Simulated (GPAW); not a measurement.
The system is SiC (Moissanite).

```
Si C
1.0
     3.07600    0.00000    0.00000
    -1.53800    2.66389    0.00000
     0.00000    0.00000    5.04800
Si C
2 2
Direct
  0.66667 0.33333 0.50000
  0.33333 0.66667 0.00000
  0.66667 0.33333 0.88500
  0.33333 0.66667 0.38500
```

```yaml
Program: GPAW 26.7.0
Task: relaxation of cell and atoms
Functional: BP86
Potentials_or_basis: PAW data sets generated in the run's folder for this functional
Cutoff: 800 eV
Basis: pw
k_mesh: 7 × 7 × 4
Occupations: fermi-dirac, width 0.05 eV
Spin: no spin polarisation
```

At the start: pressure 6.0 GPa; volume 10.34 Å³/atom.

**Question.** How do energy, volume and symmetry change on relaxing?

**Answer.** Over 5 steps the energy falls by 14.4 meV/atom and the volume is 10.61 Å³/atom (+2.6 %); space group P6_3mc (No. 186, to 0.05 Å).

The path:
```tsv
step	energy change (eV)	largest force (eV/Å)	pressure (GPa)	volume (Å³)
1	0.0000	0.7679	6.03	41.36
2	-0.0328	0.4131	4.86	41.54
3	-0.0508	0.1089	2.92	41.88
4	-0.0530	0.0804	2.39	41.98
5	-0.0578	0.0027	0.02	42.45
```

Final structure:
```xyz
4
Lattice="3.1031 0.0000 0.0000 -1.5516 2.6874 0.0000 0.0000 0.0000 5.0903" Properties=species:S:1:pos:R:3 pbc="T T T"
Si    1.5516    0.8958    2.5684
Si    0.0000    1.7916    0.0233
C     1.5516    0.8958    4.4816
C     0.0000    1.7916    1.9365
```

Caveat: the real-space grid changes only in steps as the cell moves.

Time and hardware: the BP86 cell relaxation behind this (4 atoms in its input) took 1.9 min (wall time) on one thread of Arm Neoverse V1. The host was shared with other jobs.
